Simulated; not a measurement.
## Strain and the gap of K2S (Fm-3m)

A 3-atom cell of K2S started from a crystallographic database, relaxed with r2SCAN in a plane-wave code. Space group Fm-3m (No. 225), cubic; a = 7.405 Å in the conventional setting, 33.84 Å³ an atom. K has 4 S at 3.21 Å; S has 8 K at 3.21 Å.

The axes x, y and z are those of this cell:
```
K S
1.0
     0.00000    3.70272    3.70272
     3.70272    0.00000    3.70272
     3.70272    3.70272    0.00000
K S
2 1
Direct
  0.25000 0.25000 0.25000
  0.75000 0.75000 0.75000
  0.00000 0.00000 0.00000
```

Unstrained: PBE gives an indirect gap of 2.381 eV, from X to Γ; the least direct gap is 2.578 eV at Γ. The r2SCAN gap is indirect, 2.754 eV (X to Γ), below the direct gap of 2.952 eV at Γ. HSE06 gives an indirect gap of 3.309 eV, from X to Γ; the least direct gap is 3.497 eV at Γ. Meshes: PBE 6×6×6, r2SCAN 6×6×6, HSE06 4×4×4. Strains are changes of length per length, and xy shears are angles. After each strain the atoms were relaxed again with r2SCAN within the symmetry that the strain leaves, so tilts or polar shifts that break it weren't tested; points keep the names that they have in the unstrained zone. Spin-unpolarised throughout; all numbers are computed.

Changes of the least gap in eV (an overlap counts as a negative gap):
```json
{"strain": "isotropic +2.95 % on every length", "volume change (%)": "+9.1", "space group": "Fm-3m", "PBE": "-0.218", "r2SCAN": "-0.214", "HSE06": "-0.244", "energy rise, r2SCAN (meV/atom)": "15.0"}
{"strain": "isotropic -2.68 % on every length", "volume change (%)": "-7.8", "space group": "Fm-3m", "PBE": "+0.210", "r2SCAN": "+0.205", "HSE06": "+0.234", "energy rise, r2SCAN (meV/atom)": "15.3"}
{"strain": "xy shear, engineering strain (angle) +1.64 %", "volume change (%)": "0.0", "space group": "Immm", "PBE": "-0.014", "r2SCAN": "-0.015", "HSE06": "-0.014", "energy rise, r2SCAN (meV/atom)": "0.3"}
{"strain": "uniaxial -2.0 % along x", "volume change (%)": "-2.0", "space group": "I4/mmm", "PBE": "+0.037", "r2SCAN": "+0.036", "HSE06": "+0.043", "energy rise, r2SCAN (meV/atom)": "1.5"}
```

Isotropic +2.95 % on every length. HSE06: the gap goes from 3.309 to 3.065 eV (-0.244 eV). Stress change with r2SCAN, compression positive: xx -1.45, yy -1.45, zz -1.45 GPa. For HSE06, dE_g/d ln V = -2.8 eV over this step.

Isotropic -2.68 % on every length. HSE06: the gap goes from 3.309 to 3.543 eV (+0.234 eV). Stress change with r2SCAN, compression positive: xx +1.97, yy +1.97, zz +1.97 GPa. For HSE06, dE_g/d ln V = -2.9 eV over this step.

Xy shear, engineering strain (angle) +1.64 %. HSE06: the gap goes from 3.309 to 3.295 eV (-0.014 eV). Stress change with r2SCAN, compression positive: xx 0.00, yy 0.00, zz 0.00, xy -0.15 GPa.

Uniaxial -2.0 % along x, other directions held. HSE06: the gap goes from 3.309 to 3.352 eV (+0.043 eV). Stress change with r2SCAN, compression positive: xx +0.72, yy +0.27, zz +0.27 GPa.

The meshes of the hybrids are coarse, so their gaps aren't converged to the digits shown.

Wall times with 3 atoms in the input: PBE single point (5 runs), 0.72 to 1.4 s each; r2SCAN single point (5 runs), 1.8 to 3.5 s each; HSE06 single point (5 runs), 20 to 31 s each. They ran on 4 threads of Intel Xeon Platinum 8488C (Sapphire Rapids). Launch command: `dft run input.yaml --threads 4 --pin off --max-ram 5529MiB --backend cpu --events-out ev --progress --plain --runs-dir out`. This isn't a like-for-like benchmark. The hosts were shared with other jobs. The program was a development build.
